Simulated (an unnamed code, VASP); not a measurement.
## BaO2 in VASP and in the unnamed code

INCAR

```
PREC = Accurate
ENCUT = 600
EDIFF = 1E-7
ISMEAR = 0
SIGMA = 0.01
LREAL = F
LASPH = T
NELM = 100
ALGO = Normal
ISIF = 3
LWAVE = F
LCHARG = F
GGA = PS
IBRION = 2
NSW = 80
EDIFFG = -0.001
```

The input KPOINTS:

```
Automatic mesh
0
Gamma
  10 10 10
```

File POSCAR:

```
BaO2
1.0
   -1.8867686595      1.8867686595      3.3771475499
    1.8867686595     -1.8867686595      3.3771475499
    1.8867686595      1.8867686595     -3.3771475499
Ba O
1 2
Direct
    0.0000000000      0.0000000000      0.0000000000
    0.3912390599      0.3912390599      0.0000000000
    0.6087609401      0.6087609401      0.0000000000
```

Input for the unnamed code:

```yaml
crystal:
  lattice:
    - [-1.8867686595, 1.8867686595, 3.3771475499]
    - [1.8867686595, -1.8867686595, 3.3771475499]
    - [1.8867686595, 1.8867686595, -3.3771475499]
  atoms:
    - { symbol: Ba, position: [0.0, 0.0, 0.0] }
    - { symbol: O, position: [0.3912390599, 0.3912390599, 0.0] }
    - { symbol: O, position: [0.6087609401, 0.6087609401, 0.0] }
basis:
  ecutwfc: 420
kpoints:
  mp_grid: { grid: [10, 10, 10] }
hamiltonian:
  xc: pbesol
scf:
  occupations: { method: fixed }
output:
  forces: true
  stress: true
  eigenvalues: true
relax:
  adjacent_minimum: "off"
  f_tol: 0.001
  max_steps: 60
  cell: { stress_tol: 0.01 }
```

Alike in both runs: task relaxation of cell and atoms; functional PBEsol; k mesh 10 × 10 × 10; no spin polarisation.

```csv
,VASP,unnamed code
version,VASP 6.6.1,unnamed code
potentials or method,"VASP PAW PBE potentials, release 64 (Ba_sv, O)","scalar-relativistic, plane waves, PAW"
plane-wave cutoff (eV),600,420
occupations,"gaussian, width 0.01 eV",fixed
valence electrons in the cell,22,22
```

```csv
,VASP,unnamed code,unnamed code less VASP
"gap on the k mesh at the Fermi level, each at its own relaxed structure (eV)",2.00,2.06,+0.060
relaxed volume (Å³/atom),16.44,16.03,-0.410
relaxed cell length with the largest relative difference (Å),4.342,4.304,-0.0376
energy change over the relaxation (meV/atom),-3,0,+3.0
```

Caveats: the PAW data sets were made with another functional, which shifts forces and pressure a little (VASP); spin-orbit coupling is left out, which moves the levels of the heavy elements. A k mesh can miss the band edges. Zero-point motion and thermal expansion aren't in these numbers.

Run times:

- unnamed code: 12 s of wall time on 1 thread of an Arm Neoverse V1, started by `dft run input.yaml --threads 1 --pin off --max-ram 2560MiB --backend cpu --events-out ev --progress --plain --runs-dir out`.

Each time is that of a single run on a host shared with other jobs, which can slow it. The unnamed code's time covers its whole relaxation, of 2 steps. The unnamed code was a development build. These times show the scale of the cost.
